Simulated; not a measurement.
SiO₂: generalised stacking fault

These are results of an electronic-structure code, DFT r2SCAN, scalar-relativistic, plane waves, PAW, not measurements. Settings: plane waves to 500 eV, k-mesh 5×5×2 (Γ-centred), Gaussian smearing 0.05 eV. No spin polarisation. Energies are free energies at this smearing, counted from the undisturbed cell; pressure is positive in compression.

The undisturbed cell (relaxed at this level):

```
Si O
1.0
    -4.92497    0.00000    0.00000
    -2.46248   -4.26515    0.00000
     0.00000    0.00000   10.83494
Si O
6 12
Cartesian
  -2.6135 0.0000 8.7088
  -2.6135 0.0000 3.2913
  -3.6182 -2.2633 10.5146
  -3.6182 -2.2633 5.0971
  -1.1558 -2.0018 1.4855
  -1.1558 -2.0018 6.9029
  -6.0124 -3.1204 8.0673
  -6.0124 -3.1204 2.6499
  -4.1414 -3.6467 9.8732
  -4.1414 -3.6467 4.4557
  -4.6211 -1.7632 0.8440
  -4.6211 -1.7632 6.2615
  -2.1586 -2.5020 0.3211
  -2.1586 -2.5020 5.7385
  -3.5499 -1.1448 9.3502
  -3.5499 -1.1448 3.9327
  -1.6789 -0.6184 7.5444
  -1.6789 -0.6184 2.1269
```

The cut lies on the cell's a–b face, a (0 0 1) plane (indices in the standard cell, whose axes needn't be the Cartesian ones shown) of area 21.01 Å², between layers 0.64 Å apart. Vector c is tilted by f times 0·a + 1·b (length 4.925 Å) with the atoms' Cartesian places fixed: one unrelaxed fault a cell.

```
     f  γ (mJ/m²)
0.0000          0
0.2000       3506
0.4000       9047
0.6000       7907
0.8000       3336
```

(1) Predict the shear traction, the slope of γ along the slip (GPa) at each point.

## Answers

(1)
| f | shear traction, the slope of γ along the slip (GPa) |
| --- | --- |
| 0.0000 | 0.0 |
| 0.2000 | 64.7 |
| 0.4000 | 17.6 |
| 0.6000 | -34.7 |
| 0.8000 | -53.4 |

Cost: 5 runs of about 8.2 core-minutes in all, on Arm Neoverse V1 (shared hosts).